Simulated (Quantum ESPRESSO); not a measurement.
TiSe2 in Quantum ESPRESSO: convergence with k mesh

Input of the first run (k mesh 1 × 1 × 1); the others differ in this setting and in those tied to it:

The input pw.in:

```
&CONTROL
  calculation = 'scf'
  prefix = 'pwscf'
  outdir = './tmp'
  pseudo_dir = './pseudo'
  tprnfor = .true.
  tstress = .true.
  disk_io = 'nowf'
/
&SYSTEM
  ibrav = 0
  nat = 3
  ntyp = 2
  ecutwfc = 104
  nbnd = 40
  occupations = 'smearing'
  smearing = 'fd'
  degauss = 0.00734986
/
&ELECTRONS
  conv_thr = 6d-10
  electron_maxstep = 120
  mixing_beta = 0.5
/
ATOMIC_SPECIES
Se    78.9710 Se.upf
Ti    47.8670 Ti.upf
CELL_PARAMETERS angstrom
   3.5360000000    0.0000000000    0.0000000000
  -1.7680000000    3.0622658278    0.0000000000
   0.0000000000    0.0000000000    6.0040000000
ATOMIC_POSITIONS crystal
Se     0.6822600000    0.3680460000    0.7481770000
Se     0.3327610000    0.6648520000    0.2463200000
Ti     0.0155250000    0.0098410000   -0.0077760000
K_POINTS automatic
1 1 1 0 0 0
```

Potentials or basis: PseudoDojo 0.4 SR PBE stringent.

Launch:

```sh
$ OMP_NUM_THREADS=1 pw.x -in pw.in > pw.out
```

The cell isn't the ideal one: atoms moved at random, drawn with an rms of 0.1 Å.

Hardware: 1 thread of Arm Neoverse V2 (shared host).

```
   k mesh  energy less the tightest run, at zero smearing (meV/atom)  pressure (GPa)  largest force (eV/Å)  SCF cycles  CPU time (s)  peak memory (GiB)
1 × 1 × 1                                                    4215.74           40.59                 5.748          14           6.7               0.09
2 × 2 × 1                                                     417.33            6.23                 0.764          11            19               0.11
3 × 3 × 2                                                      98.17            4.51                 0.806          10            44               0.15
4 × 4 × 2                                                      29.84            3.87                 0.933          10            84               0.19
5 × 5 × 2                                                      12.08            3.88                 0.892          10           110               0.21
6 × 6 × 3                                                       0.00            3.77                 0.882          11           250               0.36
```

Not settled before the last step: the energy (to 1 meV/atom), the pressure (to 0.1 GPa), the largest force (to 0.005 eV/Å). Meshes of other sizes hit other points, so gaps and Fermi surfaces needn't settle smoothly. The tightest run that finished is the yardstick and may itself not be fully converged.

Caveat, for the tightest run too: the k mesh is coarse.

The version of Quantum ESPRESSO was 7.5.
